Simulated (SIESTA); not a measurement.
Runs of SIESTA 5.4.2 on CuCl2. The structure is tetragonal, space group I4/mmm (No. 139). Conventional cell: a = 4.510 Å, b = 4.510 Å, c = 13.720 Å, α = 90.00°, β = 90.00°, γ = 90.00°. Cu (site symmetry 4/mmm) has 4 Cl at 2.25 Å as nearest neighbours. Cl (site symmetry mmm) is surrounded by 2 Cu at 2.25 Å. Measurements of this composition are mostly on another form, of space group No. 12.

```tsv
task	level	potentials or basis	U	k mesh	hubbard projector method	U from the first cycle	broadening (eV)	window from (eV)	window to (eV)	gap on the mesh (eV)	pressure (GPa)
density of states	PBEsol+U	PseudoDojo 0.4 standard (PBEsol files), DZP (energy shift 0.003 Ry; two zetas on semicore shells)	Cu d U = 6 eV	6 × 6 × 6	1	yes	0.2 eV	-15 eV	5 eV	none	(a)
density of states	PBEsol	PseudoDojo 0.4 standard (PBEsol files), DZP (energy shift 0.003 Ry; two zetas on semicore shells)	-	6 × 6 × 6	1	yes	0.2 eV	-15 eV	5 eV	none	-0.2
density of states	PBEsol+U	PseudoDojo 0.4 standard (PBEsol files), DZP (energy shift 0.003 Ry; two zetas on semicore shells)	Cu d U = 4 eV	6 × 6 × 6	1	yes	0.2 eV	-15 eV	5 eV	none	0.0
band structure	PBEsol	PseudoDojo 0.4 standard (PBEsol files), DZP (energy shift 0.003 Ry; two zetas on semicore shells)	-	8 × 8 × 8	-	-	-	-	-	none	-0.3
density of states	PBEsol+U	PseudoDojo 0.4 standard (PBEsol files), DZP (energy shift 0.003 Ry; two zetas on semicore shells)	Cu d U = 2 eV	6 × 6 × 6	1	yes	0.2 eV	-15 eV	5 eV	none	(b)
```

Alike in all rows: no spin polarisation; cell as given; smearing fermi-dirac 0.05 eV; grid cutoff 800 Ry; energy shift 0.003 Ry.

**Question.** Estimate the missing entries.

**Answer.** (a) 0.1; (b) -0.1.

Caveats: short orbitals over semicore shells can move pressures by several GPa; the basis of atomic orbitals isn't converged, which shifts pressures, moduli and gaps; an odd number of electrons without spin polarisation forces a metal; a magnetic or distorted state may lie lower; the run has no spin polarisation; U without spin polarisation on a metal has little footing (some runs); semilocal functionals often make such compounds metallic where correlation or magnetic order opens a gap, which also shifts bond lengths (some runs).

A k mesh can miss the band edges.

A gap of «none» marks a metal or a gap under the smearing width.

Not every run made on this cell is shown here.

Run times: 5 timed runs behind this (inputs of 3 atoms) needed 41 s to 2 min of wall time each (median 98 s), on one thread of Intel Xeon 6975P-C (Granite Rapids). Among them: PBEsol band structure, 41 s. Launch command of the longest: `siesta CuCl2.fdf > CuCl2.out 2>&1`. The hosts were shared with other jobs, which can slow a run.
